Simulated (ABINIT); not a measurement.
TiPt in ABINIT: the effect of functional

Crystal: TiPt.

```
CELL_PARAMETERS angstrom
3.19200 0.00000 0.00000
0.00000 3.19200 0.00000
0.00000 0.00000 3.19200
ATOMIC_POSITIONS crystal
Pt 0.00000 0.00000 0.00000
Ti 0.50000 0.50000 0.50000
```

Alike in all runs:

```yaml
Program: ABINIT 10.8.3 (patched build)
Task: band structure
Potentials_or_basis: JTH PAW PBE v2.0
Cutoff: 517 eV
k_mesh: 8 × 8 × 8
Occupations: fermi-dirac, width 0.05 eV
Spin: no spin polarisation
```

```csv
functional,pressure (GPa)
LDA,-13.1
PBEsol,-8.6
BLYP,5.7
AM05,-9.3
r2SCAN,?
SCAN,-8.1
```

Question: What does the run with functional r2SCAN give?

Answer: Pressure -5.5 GPa.

Caveats: the PAW data sets were made with another functional, which shifts forces and pressure a little.

Timing: 6 timed runs behind this (inputs of 2 atoms) took 49 s to 1.8 min of wall time each (median 64 s), on one thread of Intel Xeon 6975P-C (Granite Rapids). The hosts were shared with other jobs.
